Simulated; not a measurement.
Runs of the program on GdNi. It takes space group Cmcm (No. 63, orthorhombic). Conventional cell: a = 3.778 Å, b = 10.365 Å, c = 4.221 Å, α = 90.00°, β = 90.00°, γ = 90.00°. Gd (site symmetry m2m) is surrounded by 7 Ni at 2.90 to 2.99 Å. Ni (site symmetry m2m) is surrounded by 2 Ni at 2.58 Å and 6 Gd at 2.90 to 2.92 Å.

```csv
task,level,spin,cell,k mesh,smearing,points for each segment of the path,gap on the mesh (eV),pressure (GPa),moment (μB),relaxed volume (Å³/atom),largest force (eV/Å)
band structure,LDA,"non-collinear, ferromagnetic start, SOC",as given,6 × 6 × 5,fermi-dirac 0.05 eV,14,none,-7.9,14.35,-,(b)
relaxation of cell and atoms,PBE+D3(BJ),"collinear, ferromagnetic start",relaxed,8 × 8 × 6,fermi-dirac 0.05 eV,-,none,0.0,(c),19.63,-
relaxation of cell and atoms,PBE+D4,"collinear, ferromagnetic start",relaxed,8 × 8 × 6,fermi-dirac 0.05 eV,-,none,0.0,14.42,19.93,-
single point,PBE,"collinear, ferromagnetic start",as given,8 × 8 × 6,gaussian 0.023 eV,-,none,-0.2,14.48,-,0.12
single point,PBE,"collinear, ferromagnetic start",as given,8 × 8 × 6,gaussian 0.025 eV,-,none,-0.2,14.47,-,0.13
single point,PBE,"collinear, ferromagnetic start",as given,8 × 8 × 6,gaussian 0.026 eV,-,none,-0.2,14.47,-,0.13
single point,PBE,"collinear, ferromagnetic start",as given,8 × 8 × 6,gaussian 0.024 eV,-,none,-0.2,14.47,-,0.12
relaxation of cell and atoms,LDA,"collinear, ferromagnetic start",relaxed,8 × 8 × 6,fermi-dirac 0.05 eV,-,-,0.0,14.32,(a),-
band structure,LDA,"collinear, ferromagnetic start",as given,8 × 8 × 6,fermi-dirac 0.05 eV,14,none,(d),14.35,-,0.34
```

Alike in all rows: potentials or basis built-in PAW; cutoff (eV) 420.

Task: Estimate the missing entries.

Result: (a) 18.67; (b) 0.32; (c) 14.41; (d) -7.8.

Caveats: without U or exact exchange the f levels are misplaced, which can close gaps and shift moments and volumes; spin-orbit coupling is left out, which moves the levels of the heavy elements (some runs); the PAW data sets come from PBE, with cores solved anew for the run's functional, which leaves a small shift of forces and pressure (some runs); the plane-wave basis is chosen anew once the cell has moved, so the energies of steps on either side of that aren't comparable (some runs); pairwise dispersion overbinds metals, which lowers pressure and volume (some runs); the thresholds are loose for stress (some runs).

A k mesh can miss the band edges, and rows without SOC leave out spin-orbit coupling on Gd.

A gap of «none» marks a metal or a gap under the smearing width.

Wall times with 4 atoms in the input: PBE single point (4 runs), 13 s each; LDA band structure, 62 s; PBE+D3(BJ) cell relaxation, 71 s; PBE+D4 cell relaxation, 72 s; LDA cell relaxation, 3 min; LDA band structure with spin-orbit coupling, 4.2 min. They ran on 2 threads of AMD EPYC 9R45 (Zen 5) or Intel Xeon Platinum 8175M (Skylake/Cascade Lake). Launch command: `dft run input.yaml --threads 2 --pin off --max-ram 5632MiB --backend cpu --events-out ev --progress --plain --runs-dir out`. The times give a sense of scale, and aren't a controlled comparison. The hosts were shared, so the times are rough. The program was a development build.
